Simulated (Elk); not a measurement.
# Core levels of CdI₂

```
Cd I
1.0
     4.29101    0.00000    0.00000
    -2.14551    3.71612    0.00000
     0.00000    0.00000    7.30358
Cd I
1 2
Direct
  0.00000 0.00000 0.00000
  0.33333 0.66667 0.23579
  0.66667 0.33333 0.76421
```

Atoms are numbered in the order listed.

The cell is the one relaxed in the Materials Project (mp-567259), not relaxed further here; entries there can be hypothetical.

Computed with DFT, PBE, all-electron APW+lo, Dirac cores, scalar-relativistic bands (Elk 11.2.3 with local patches).

Sampling and basis: a Γ-centred 8×8×4 k mesh, Fermi–Dirac smearing of 0.0272 eV, R·Kmax = 8 on the mean sphere radius, lmax = 10, no spin polarisation; no run of a second program bears this one out, and levels, gaps and moments can depend on Elk's basis and start.

Levels are Kohn–Sham eigenvalues in eV below the valence-band top. Cores are solved by the Dirac equation on point nuclei, without Breit or QED terms; the bands are scalar-relativistic. These are initial-state values: measured binding energies are usually larger (except deep s levels of the heaviest atoms), while splittings and shifts carry over better.

Cd1 (sphere radius 2.60 bohr, 46.48 e inside): 1s 26505.7, 2s 3930.3, 2p1/2 3658.5, 2p3/2 3466.1, 3s 728.97, 3p1/2 620.07, 3p3/2 585.69, 3d3/2 393.04, 3d5/2 386.06, 4s 101.42
I2 (sphere radius 2.60 bohr, 50.93 e inside): 1s 32954.6, 2s 5084.5, 2p1/2 4769.9, 2p3/2 4471.2, 3s 1021.07, 3p1/2 891.06, 3p3/2 834.83, 3d3/2 605.88, 3d5/2 594.05, 4s 173.91, 4p1/2 128.55, 4p3/2 117.60

Question: What are the spin–orbit splittings of the core shells of I2?

Answer: 2p 298.7 eV, 3p 56.2 eV, 3d 11.8 eV, 4p 11.0 eV.

Cost: the Elk run behind this (3 atoms in its input) took 2.6 min on one thread (processor not recorded).
